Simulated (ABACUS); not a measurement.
Al2Ru under changes of volume

One of the cells (13.706 Å³/atom); the others are scaled copies at fixed shape and fractional positions:

```
Ru Al
1.0
    -1.56042    1.56042    4.22181
     1.56042   -1.56042    4.22181
     1.56042    1.56042   -4.22181
Ru Al
1 2
Direct
  0.00000 0.00000 0.00000
  0.34080 0.34080 0.00000
  0.65920 0.65920 0.00000
```

The cell comes from a database or a generator and needn't be the stable form of this composition.

- Program: ABACUS 3.10.1
- Functional: PBE
- Potentials or basis: PseudoDojo NC SR 0.4.1 PBE standard
- Cutoff: 1143 eV
- Density cutoff: 4572 eV
- Basis: plane waves
- k mesh: 12 × 12 × 12
- Occupations: fermi-dirac, width 0.05 eV
- Spin: no spin polarisation

```tsv
volume (Å³/atom)	energy over the lowest point (meV/atom)	pressure (GPa)	largest force (eV/Å)
12.884	?	?	?
13.158	30.40	12.2	0.209
13.432	13.34	7.8	0.134
13.706	3.45	3.8	0.065
13.980	0.00	0.3	0.001
14.255	2.36	-3.0	0.058
14.529	9.94	-5.9	0.113
```

Task: What does the run at 12.884 Å³/atom give?

Result: Energy over the lowest point 55.42 meV/atom; pressure 17.1 GPa; largest force 0.289 eV/Å.

Worked out: A Birch-Murnaghan fit of order 3 (a polynomial in V^(-2/3)) to the other rows has its minimum at 14.00 Å³/atom with B0 = V·E''(V) = 172 GPa and B' = 4.4 at fixed shape and positions, which overstates the stiffness. It gives 55.43 meV/atom at 12.884 Å³/atom, against the run's 55.42, and -dE/dV = 17.1 GPa, against 17.1.

Energies are extrapolated to zero smearing.

Caveats: there are fewer bands than atomic start orbitals, so a level may be missed at k points of high symmetry.

Cost: 7 timed runs behind this (PBE equation of state; inputs of 3 atoms) needed 52 to 54 s of wall time each (median 52 s), on 4 MPI ranks of AMD EPYC 9R14 (Zen 4). Launch command: `OMP_NUM_THREADS=1 mpirun -np 4 abacus > log`. The hosts were shared, so the times are rough.
